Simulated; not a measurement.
Runs of the program on CeO2. It takes space group Fm-3m (No. 225, cubic). Conventional cell: a = 5.407 Å, b = 5.407 Å, c = 5.407 Å, α = 90.00°, β = 90.00°, γ = 90.00°. Around Ce (site symmetry m-3m) lie 8 O at 2.34 Å. Around O (site symmetry -43m) lie 4 Ce at 2.34 Å.

```tsv
level	potentials or basis	spin	cutoff (eV)	V0 of scaled cells (Å³/atom)	B0 (GPa)
revPBE+D3(BJ)	built-in PAW	collinear, ferromagnetic start	420	(a)	(b)
LDA	built-in PAW	non-collinear, ferromagnetic start, SOC	420	12.82	207
PBE	JTH PAW	collinear, ferromagnetic start	1380	13.82	173
PBEsol	built-in PAW	collinear, ferromagnetic start	420	13.11	192
r2SCAN	built-in PAW	collinear, ferromagnetic start	500	(c)	191
PBE	built-in PAW	collinear, ferromagnetic start	420	13.60	174
LDA	built-in PAW	collinear, ferromagnetic start	420	12.82	206
PBE	built-in PAW soft_1	collinear, ferromagnetic start	420	13.60	174
```

Alike in all rows: task equation of state; cell as given; k mesh 9 × 9 × 9; smearing fermi-dirac 0.05 eV.

Q: Fill in the values left out.

A: (a) 13.37; (b) 177; (c) 13.40.

Caveats: without U or exact exchange the f levels are misplaced, which can shift volumes; the PAW data sets come from PBE, with cores solved anew for the run's functional, which leaves a small shift of forces and pressure (some runs); the potentials were made for another functional, which shifts forces and pressure (some runs); the magnetic or orbital state may not be the lowest (some runs).

Not every run made on this cell is shown here.

Run times: 8 timed runs behind this (inputs of 3 atoms) took 8.8 s to 3 min of wall time each (median 37 s), on 1 to 2 threads of various AMD EPYC, Arm Neoverse and Intel Xeon processors. For example: LDA equation of state, 8.8 s on 2 threads; LDA equation of state with spin-orbit coupling, 3 min on 2 threads. This isn't a like-for-like benchmark. The hosts were shared with other jobs. The program was a development build.
